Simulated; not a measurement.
# YN (Fm-3m): a series of runs

The runs below take YN through band structure, with PBEsol.

Everything below comes from runs of the program. Logs are shortened: lines on timing, memory, paths and dates and some standing lists are left out, and cuts for length are marked.

## (1) The crystal as given

The structure is cubic, space group Fm-3m (No. 225). Conventional cell: a = 4.877 Å, b = 4.877 Å, c = 4.877 Å, α = 90.00°, β = 90.00°, γ = 90.00°. Y (site symmetry m-3m) is surrounded by 6 N at 2.44 Å. Around N (site symmetry m-3m) lie 6 Y at 2.44 Å.

## (2) Band structure, PBEsol

Contents of input.yaml:

```yaml
crystal:
  lattice:
    - [0.0, 2.4385, 2.4385]
    - [2.4385, 0.0, 2.4385]
    - [2.4385, 2.4385, 0.0]
  atoms:
    - { symbol: "Y", position: [0.0, 0.0, 0.0] }
    - { symbol: "N", position: [0.5, 0.5, 0.5] }
kpoints:
  mp_grid: { grid: [7, 7, 7] }
  band_path:
    path:
      - [0.0, 0.0, 0.0]
      - [0.5, 0.0, 0.5]
      - [0.5, 0.25, 0.75]
      - [0.375, 0.375, 0.75]
      - [0.0, 0.0, 0.0]
      - [0.5, 0.5, 0.5]
      - [0.625, 0.25, 0.625]
      - [0.5, 0.25, 0.75]
    npoints: 6
scf:
  occupations: { method: fermi_dirac, width: 0.05 }
hamiltonian:
  xc: pbesol
  pseudopotentials: { kind: all_electron, lapw: { basis_error: 0.001 } }
output:
  forces: true
  stress: true
  eigenvalues: true
```

Potentials or basis: all-electron LAPW, scalar-relativistic.

On the command line:

```console
$ dft run input.yaml --threads 1 --pin off --max-ram 3072MiB --backend cpu --events-out ev --progress --plain --runs-dir out
```

Output:

```text
Warning: RAYON_NUM_THREADS=1 ignored (pool sized by the plan → 1); use --threads N
LAPW: plane waves up to 8.032 Å⁻¹, error target 1.0e-3 eV per atom; small_component_spin mean_spin; N in spheres of 1.128 Å, 7 of its electrons in bands, Dirac shells []; Y in spheres of 1.311 Å, 29 of its electrons in bands, Dirac shells [] (how accurate: hamiltonian.pseudopotentials.lapw.basis_error, Limitations)
Engine: dft, aarch64-unknown-linux-gnu
Pseudopotentials: kind: all_electron
Pseudopotential: Y, LAPW, valence charge 29, lapw/all_electron/scalar/gaussian/Y, Koelling and Harmon's equation, gaussian nucleus
Pseudopotential: N, LAPW, valence charge 7, lapw/all_electron/scalar/gaussian/N, Koelling and Harmon's equation, gaussian nucleus
Functional definition: PBEsol
  exchange = pbesol_x
  correlation = pbesol_c
Crystal: 2 atoms, lattice volume = 29.000 Å³
Basis set: ecut = 245.81316867426082 eV, 259 PW (Γ), exchange–correlation at level 2
Bands: 22, of which v1, the nominal top of the filled ones, is band 18 counted from 1 (17 counted from 0)
Symmetry: 48 space group operations
Space group: Fm-3m (ITA 225), of the structure as read, at distance tolerance 3.1e-5 Å
k-points: 20 of 343
Non-local potential: Y, projectors of the file, none
Non-local potential: N, projectors of the file, none
Initial density: superposition of atomic densities (chi_scale 0.1, normalization cell, long waves kept (reshape's long-wave potential 0.00 eV rms))
Initial wavefunctions: plane waves of lowest kinetic energy (no species holds an atomic orbital)
Functional: x = pbesol(κ = 0.804, μ = 0.12345679012345678), c = pbesol(β = 0.046)
iter 1 solved again at ethr=1.36e-2 eV; its pass at ethr=1.00e-1 eV (dr2=4.88e0 eV) is discarded
SCF iter   1: F=—  HF=-93556.264737 eV  |F-HF|=—  |Δ(HF+E_count)|=         —  Δρ=1.06e-1  dr2=4.88e0  ethr=1.36e-2  ⟨swp⟩=2.0  Hψ=2930  notcnv=0
preconditioner: auto → none  [insulator: Δε(μ)=2.939 eV  Ē_g=17.663 eV  σ=0.050 eV  W_gap=1.00  n_scr=14 (ndim 8)  ℏωp=25.8 eV  f_vac=0.000  D(μ)=0.00/eV (n_scr^D=0)  ε∞_Penn≈3.1]
SCF iter   2: F=—  HF=-93555.967262 eV  |F-HF|=—  |Δ(HF+E_count)|=   2.97e-1  Δρ=8.43e-2  dr2=2.87e0  ethr=1.35e-2  ⟨swp⟩=3.0  Hψ=1302  notcnv=0
iter 3 solved again at ethr=5.10e-4 eV; its pass at ethr=7.98e-3 eV (dr2=1.84e-1 eV) is discarded
SCF iter   3: F=—  HF=-93554.075061 eV  |F-HF|=—  |Δ(HF+E_count)|=    1.89e0  Δρ=2.07e-2  dr2=1.84e-1  ethr=5.10e-4  ⟨swp⟩=2.0  Hψ=2196  notcnv=0
SCF iter   4: F=—  HF=-93554.264249 eV  |F-HF|=—  |Δ(HF+E_count)|=         —  Δρ=4.01e-2  dr2=7.27e-1  ethr=5.10e-4  ⟨swp⟩=3.0  Hψ=1474  notcnv=0
the basis was enlarged: its passes take 171.1 KiB over the memory plan, 1 of 1 planned eigensolver slots
SCF iter   5: F=—  HF=-93554.051855 eV  |F-HF|=—  |Δ(HF+E_count)|=   2.12e-1  Δρ=9.91e-3  dr2=4.43e-2  ethr=5.10e-4  ⟨swp⟩=2.0  Hψ=1318  notcnv=0
SCF iter   6: F=—  HF=-93554.038499 eV  |F-HF|=—  |Δ(HF+E_count)|=   1.34e-2  Δρ=4.77e-4  dr2=1.03e-4  ethr=1.23e-4  ⟨swp⟩=2.0  Hψ=1382  notcnv=0
SCF iter   7: F=—  HF=-93554.038429 eV  |F-HF|=—  |Δ(HF+E_count)|=   6.99e-5  Δρ=1.44e-4  dr2=9.36e-6  ethr=2.86e-7  ⟨swp⟩=2.0  Hψ=1336  notcnv=0
SCF iter   8: F=—  HF=-93554.038422 eV  |F-HF|=—  |Δ(HF+E_count)|=   7.02e-6  Δρ=2.59e-5  dr2=3.01e-7  ethr=2.60e-8  ⟨swp⟩=2.0  Hψ=1336  notcnv=0
SCF iter   9: F=-93554.038422 eV  HF=-93554.038422 eV  |F-HF|=1.62e-9  |Δ(HF+E_count)|=   9.38e-8  Δρ=1.27e-6  dr2=6.69e-10  ethr=8.36e-10  ⟨swp⟩=2.0  Hψ=1336  notcnv=0
SCF 1 converged in 9 iterations: F = -93554.038422 eV  dr2 = 6.69e-10
NSCF: frozen V_eff on 43 k-points
SCF converged after 9 iterations
Free energy (F): -93554.038422 eV
Harris-Foulkes:  -93554.038422 eV  (|F-HF|=1.62e-9)
Internal energy: -93554.037470 eV  (E = F + TS)
E sigma→0 (E₀):  -93554.037946 eV
Entropy (-TS):   -0.000951 eV (-0.476 meV/atom)
Fermi energy:    13.698677 eV
--- Per-component energies (eV) ---
  E_band       = -4323.513820
  E_kinetic    = 96418.945708
  E_xc         = -3114.146752
  E_electrostatic = -186858.836427  (all electrons and nuclei)
  E_smearing   = -0.000951  (= −TS)
  E_closure    = 0.000000  (closes the sum)
  E_atoms      = -93536.772624  (free atoms, spherical and without spin; not in F)
  Σ components = -93554.038422   (vs F -93554.038422, Δ=0.00e0)
  Basis errors (estimates in eV, not in F): energy 3.2e-4 per atom: plane waves 2.8e-4 (1.6e-4 summed), levels above the bands 5.7e-46, relativity 6.6e-9, radial functions 3.1e-5, core shells 3.8e-13; eigenvalues (radial functions only) 2.9e-6; not estimated: angular momenta, meshes, grids; target (lapw.basis_error) 1.0e-3; muffin-tin radii N 1.128 Å, Y 1.311 Å
--- Forces (eV/Å), atoms counted from 1 ---
  atom   1  Y     -0.00000000     0.00000000    -0.00000000
  atom   2  N      0.00000000    -0.00000000     0.00000000
  max |Σ_I F_I| component: 4.21e-30 eV/Å
--- Stress (GPa, compression-positive) ---
       -2.013399       0.000000       0.000000
        0.000000      -2.013399       0.000000
        0.000000       0.000000      -2.013399
  P = ⅓ Tr σ = -2.0134 GPa (-20.134 kbar)
--- Band table (eV; the first three rows and the last of 20) ---
  k-point 0: bands = ["-359.6216", "-346.9930", "-264.9408", "-264.9408", "-264.9408", "-129.8191", "-129.8191", "-129.8191", "-129.8102", "-129.8102", "-27.0117", "-6.6832", "-6.6832", "-6.6832", "0.7633", "13.6223", "13.6223", "13.6223", "16.7239", "16.7239", "16.7239", "17.7754"]
  k-point 1: bands = ["-359.6216", "-346.9930", "-264.9408", "-264.9408", "-264.9408", "-129.8191", "-129.8191", "-129.8191", "-129.8102", "-129.8102", "-26.9882", "-6.9368", "-6.7000", "-6.7000", "1.1153", "12.4813", "12.9869", "12.9869", "16.8671", "17.2157", "17.2157", "18.8539"]
  k-point 2: bands = ["-359.6216", "-346.9930", "-264.9408", "-264.9408", "-264.9408", "-129.8191", "-129.8191", "-129.8191", "-129.8102", "-129.8102", "-26.9348", "-7.4482", "-6.7371", "-6.7371", "1.8772", "10.7496", "12.0010", "12.0010", "17.4774", "18.4443", "18.4443", "20.5283"]
  k-point 19: bands = ["-359.6216", "-346.9930", "-264.9408", "-264.9408", "-264.9408", "-129.8191", "-129.8191", "-129.8191", "-129.8102", "-129.8102", "-26.8476", "-7.3529", "-7.3449", "-7.0073", "1.7539", "11.2489", "12.0295", "12.0659", "17.0598", "18.3865", "21.1820", "21.2951"]
```

Wall time 7 s (1 thread of Arm Neoverse V1, shared host); peak memory 0.24 GiB.

Results:

| Quantity | Value |
| --- | --- |
| Free energy | -93554.0384 eV |
| Pressure | -2.0 GPa |
| Band gap on the k mesh | 0.19 eV, indirect (least direct gap 0.61 eV) |
| Band gap along the path | 0.09 eV, indirect (least direct gap 0.48 eV) |

Levels at the corners of the path, in eV from the valence-band top:
| point | band 15 | band 16 | band 17 | band 18 | band 19 | band 20 | band 21 | band 22 |
| --- | --- | --- | --- | --- | --- | --- | --- | --- |
| Γ | -12.86 | 0.00 | 0.00 | 0.00 | 3.10 | 3.10 | 3.10 | 4.15 |
| X | -12.44 | -1.50 | -0.39 | -0.39 | 0.09 | 6.91 | 7.31 | 8.00 |
| W | -11.92 | -2.19 | -1.56 | -1.56 | 3.98 | 3.98 | 7.39 | 8.02 |
| K | -11.95 | -2.23 | -1.60 | -1.33 | 2.41 | 6.28 | 7.10 | 7.81 |
| Γ | -12.86 | 0.00 | 0.00 | 0.00 | 3.10 | 3.10 | 3.10 | 4.15 |
| L | -11.04 | -4.15 | -2.29 | -2.29 | 5.72 | 6.42 | 6.42 | 6.66 |
| U | -11.95 | -2.23 | -1.60 | -1.33 | 2.41 | 6.28 | 7.10 | 7.81 |
| W | -11.92 | -2.19 | -1.56 | -1.56 | 3.98 | 3.98 | 7.39 | 8.02 |

Caveat: the mesh misses the band edges, which the band path finds closer together.

## (3) Band structure, PBEsol, spin-orbit coupling, no magnetisation

input.yaml, as its differences from that of step 2:

```diff
@@ -26,2 +26,5 @@
   pseudopotentials: { kind: all_electron, lapw: { basis_error: 0.001 } }
+magnetization:
+  noncollinear: true
+  spin_orbit: true
 output:
```

Potentials or basis: all-electron LAPW, relativistic spinors.

On the command line:

```console
$ dft run input.yaml --threads 1 --pin off --max-ram 3072MiB --backend cpu --events-out ev --progress --plain --runs-dir out
```

Run time: 56 s. Hardware: 1 thread of Arm Neoverse V1, shared host; peak memory 0.36 GiB.

Results (log left out):

* Free energy: -93563.8828 eV
* Pressure: -2.0 GPa
* Band gap on the k mesh: 0.17 eV, indirect (least direct gap 0.56 eV)
* Band gap along the path: 0.07 eV, indirect (least direct gap 0.43 eV)

Levels at the corners of the path, in eV from the valence-band top:
| point | band 34 | band 35 | band 36 | band 37 | band 38 | band 39 |
| --- | --- | --- | --- | --- | --- | --- |
| Γ | 0.00 | 0.00 | 0.00 | 3.07 | 3.07 | 3.07 |
| X | -0.45 | -0.36 | -0.36 | 0.07 | 0.07 | 6.89 |
| W | -1.65 | -1.51 | -1.51 | 3.95 | 3.95 | 3.98 |
| K | -1.62 | -1.34 | -1.34 | 2.39 | 2.39 | 6.26 |
| Γ | 0.00 | 0.00 | 0.00 | 3.07 | 3.07 | 3.07 |
| L | -2.31 | -2.31 | -2.31 | 5.70 | 5.70 | 6.38 |
| U | -1.62 | -1.34 | -1.34 | 2.39 | 2.39 | 6.26 |
| W | -1.65 | -1.51 | -1.51 | 3.95 | 3.95 | 3.98 |

Caveat: the mesh misses the band edges, which the band path finds closer together. As with any semilocal functional, this PBEsol gap is likely too small.
